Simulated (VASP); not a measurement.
A run of VASP 6.6.1 is set up as follows.

The input INCAR:

```
SYSTEM = TiSi
PREC = Accurate ; ENCUT = 520
EDIFF = 1E-6 ; ISMEAR = -1
SIGMA = 0.1 ; LREAL = .False.
LASPH = .True. ; NELM = 100
ALGO = Fast ; ISIF = 2
LWAVE = .False. ; LCHARG = .False.
GGA = PE ; NBANDS = 42
```

File KPOINTS:

```
regular mesh
0
Gamma
  7 4 5
  0 0 0
```

File POSCAR:

```
TiSi
1.0
    3.6180000000      0.0000000000      0.0000000000
    0.0000000000      6.4920000000      0.0000000000
    0.0000000000      0.0000000000      4.9730000000
Ti Si
4 4
Direct
    0.0000000000      0.5000000000      0.0000000000
    0.5000000000      0.5000000000      0.5000000000
    0.5000000000      0.0000000000      0.5000000000
    0.0000000000      0.0000000000      0.0000000000
    0.0000000000      0.7660000000      0.6250000000
    0.0000000000      0.2340000000      0.6250000000
    0.5000000000      0.2880000000      0.0780000000
    0.5000000000      0.7120000000      0.0780000000
```

Potentials or basis: VASP PAW PBE potentials, release 64 (Ti_sv, Si).

Run with:

```sh
$ cat potpaw_PBE.64/Ti_sv/POTCAR potpaw_PBE.64/Si/POTCAR > POTCAR
$ mpirun -np 1 vasp_std > vasp.out
```

**Question.** Predict the pressure.

**Answer.** 17.6 GPa.

**Question.** Predict the largest force.

**Answer.** 3.446 eV/Å.

**Question.** Estimate the band gap on the k mesh.

**Answer.** None (metal or under the smearing width).

Stress tensor (GPa, compression positive):
```
19.06  0.00  0.00
 0.00 28.64  0.00
 0.00  0.00  5.01
```

Caveat: so large a pressure means that the cell lies far from this level's equilibrium, or that cutoff or potentials fall short; forces of over 1 eV/Å show positions far from the minimum, so gaps and moduli don't describe the material at rest.

Timing: the PBE single point behind this (8 atoms in its input) took 9.6 min of wall time on one MPI rank of Intel Xeon Platinum 8488C (Sapphire Rapids). The host was shared, so the time is rough.
